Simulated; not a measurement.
**How much do the gradients of LiScW2O8 depend on the method?**

Cell: a computed structure from the Materials Project (it need not be an observed phase).

Space group C2/c (No. 15); a = 9.6661, b = 11.6083, c = 5.0747 Å, β = 91.30°.

| site | Wyckoff | site symmetry | x | y | z |
| --- | --- | --- | --- | --- | --- |
| Li | 4e | 2 | 0.5000 | 0.8329 | 0.2500 |
| Sc | 4e | 2 | 0.5000 | 0.3318 | 0.2500 |
| W | 8f | 1 | 0.2532 | 0.0862 | 0.2473 |
| O9 | 8f | 1 | 0.3784 | 0.3172 | 0.9033 |
| O13 | 8f | 1 | 0.8593 | 0.9432 | 0.4351 |
| O17 | 8f | 1 | 0.3770 | 0.1899 | 0.3868 |
| O21 | 8f | 1 | 0.6472 | 0.9487 | 0.0646 |

One atom of each set is listed; the run and its k-mesh use a cell of 24 atoms with edges of 7.55, 7.55, 5.07 Å.

First run. Method: Kohn–Sham DFT, PBE, plane waves and PAW, scalar-relativistic, 420 eV cutoff, Γ-centred 3×3×5 k-points, Fermi–Dirac smearing 0.02 eV.

| site | V_zz (10²¹ V/m²) | η |
| --- | --- | --- |
| Li | -0.030 | 0.30 |
| Sc | 1.72 | 0.35 |
| W | 12.95 | 0.52 |
| O9 | -1.63 | 0.82 |
| O13 | -3.58 | 0.51 |
| O17 | -1.34 | 0.81 |
| O21 | -2.58 | 0.58 |

Second run. The same atoms and settings, except that the functional is PBEsol.

Problem. What does the second run give?

Solution. 

```json
{"site": "Li", "V_zz": "-0.029", "η": "0.34", "change of V_zz": "0.00"}
{"site": "Sc", "V_zz": "1.69", "η": "0.35", "change of V_zz": "-0.03"}
{"site": "W", "V_zz": "12.94", "η": "0.53", "change of V_zz": "-0.01"}
{"site": "O9", "V_zz": "-1.57", "η": "0.75", "change of V_zz": "+0.06"}
{"site": "O13", "V_zz": "-3.46", "η": "0.50", "change of V_zz": "+0.12"}
{"site": "O17", "V_zz": "-1.27", "η": "0.82", "change of V_zz": "+0.07"}
{"site": "O21", "V_zz": "-2.48", "η": "0.60", "change of V_zz": "+0.10"}
```

The largest change of V_zz is on O13, from -3.58 to -3.46. In per cent, |V_zz| changes by -2 on Sc, 0 on W, -5 to -3 on O (all sites that start above 0.5).

Without spin–orbit coupling the gradients at and beside W can be off by some per cent, at some sites by more.
For the first run: At this cell the PBE pressure is -6 GPa, so with PBE the cell would shrink if it were relaxed. The entry's cell may itself be off. The largest force is 1.2 eV/Å, so the atoms aren't at the calculated equilibrium and relaxing them would move these values.
For the second run: At this cell the PBEsol pressure is -11 GPa, so with PBEsol the cell would shrink if it were relaxed. The largest force is 1.3 eV/Å, so the atoms aren't at the calculated equilibrium and relaxing them would move these values.

Of two timed runs behind this (inputs of 24 atoms), the shorter took 61 s of wall time and the longer 66 s, on one thread of Arm Neoverse V1. Launch command: `dft run input.yaml --threads 1 --pin off --max-ram 2560MiB --backend cpu --events-out ev --progress --plain --runs-dir out`. The hosts were shared, so the times are rough. The program was a development build.
